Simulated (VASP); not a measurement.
Runs of VASP 6.6.1 on CdAu. The structure is cubic, space group Pm-3m (No. 221). Conventional cell: a = 3.389 Å, b = 3.389 Å, c = 3.389 Å, α = 90.00°, β = 90.00°, γ = 90.00°. Around Cd (site symmetry m-3m) lie 8 Au at 2.93 Å. Au (site symmetry m-3m) is surrounded by 8 Cd at 2.93 Å. 

| task | cell | k mesh | cutoff (eV) | smearing | gap on the mesh (eV) | pressure (GPa) | relaxed volume (Å³/atom) |
| --- | --- | --- | --- | --- | --- | --- | --- |
| single point | Pm-3m, 19.45 Å³/atom | 12 × 12 × 12 | 520 | gaussian 0.1 eV | none | 0.3 | - |
| single point | Pm-3m, 18.3 Å³/atom | 6 × 6 × 6 | 520 | gaussian 0.1 eV | none | 7.4 | - |
| relaxation of cell and atoms | relaxed from: cell and atoms relaxed tightly for response | 12 × 12 × 12 | 600 | fermi-dirac 0.15 eV | none | 0.0 | 19.53 |
| single point | cell and atoms relaxed tightly for response | 12 × 12 × 12 | 520 | fermi-dirac 0.15 eV | none | (a) | - |
| relaxation of cell and atoms | relaxed | 12 × 12 × 12 | 600 | gaussian 0.1 eV | none | 0.0 | (b) |

Alike in all rows: level PBE; potentials or basis VASP PAW PBE potentials, release 64 (Cd, Au); no spin polarisation.

Problem. Fill in the values left out.

Solution. (a) 0.4; (b) 19.52.

A k mesh can miss the band edges, and the runs leave out spin-orbit coupling on Au, Cd.

A gap of «none» marks a metal or a gap under the smearing width.

Wall-clock times with 2 atoms in the input: PBE single point (3 runs), 7.1 to 27 s each; PBE cell relaxation (2 runs), 49 to 55 s each. They ran on one MPI rank of Intel Xeon 6975P-C (Granite Rapids). Launch command: `mpirun -np 1 vasp_std > vasp.out`. Each time covers all that its run computed. The hosts were shared with other jobs.
